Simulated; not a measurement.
Crystal: MnAu.

```
Au Mn
1.0
     3.20776    0.00000    0.00000
     0.00000    3.20776    0.00000
     0.00000    0.00000    3.20776
Au Mn
1 1
Direct
  0.00000 0.00000 0.00000
  0.50000 0.50000 0.50000
```

The cell comes from a database or a generator and needn't be the stable form of this composition.

* Program: an electronic-structure code
* Task: relaxation of cell and atoms
* Functional: PBE0
* Potentials or basis: built-in PAW
* Cutoff: 420 eV (not typed: the program's choice for these potentials)
* k mesh: 4 × 4 × 4
* Occupations: fermi-dirac, width 0.05 eV
* Spin: collinear spin, ferromagnetic start
* Starting moments: [0.0, 4.0] μB

At the start: volume 16.50 Å³/atom.

Q: Where does the relaxation end?

A: It ends after 5 steps and the volume is 17.01 Å³/atom (+3.1 %); space group Pm-3m (No. 221, to 0.05 Å); moment 4.53 μB per cell.

The path:
```
step  energy change (eV)  largest force (eV/Å)  volume (Å³)
   1              0.0000                0.0000        33.01
   2             -0.0003                0.0000        34.98
   3             -0.0107                0.0000        34.09
   4             -0.0108                0.0000        34.03
   5             -0.0123                0.0000        34.03
```

Final structure:
```
CELL_PARAMETERS angstrom
3.24046 0.00000 0.00000
0.00000 3.24046 0.00000
0.00000 0.00000 3.24046
ATOMIC_POSITIONS crystal
Au 0.00000 0.00000 0.00000
Mn 0.50000 0.50000 0.50000
```

Caveat: the k mesh is coarse (spacing up to 0.49 Å⁻¹), so the values aren't converged, least of all with exact exchange; the magnetic or orbital state may not be the lowest; the plane-wave basis is chosen anew once the cell has moved, so the energies of steps on either side of that aren't comparable; the PAW data sets come from PBE, with cores solved anew for the run's functional, which leaves a small shift of forces and pressure.

Cost: the PBE0 cell relaxation behind this (2 atoms in its input) took 49 s of wall time on one NVIDIA H100 GPU, with 2 threads of AMD EPYC 7R13 (Zen 3). The host was shared with other jobs. The program was a development build.
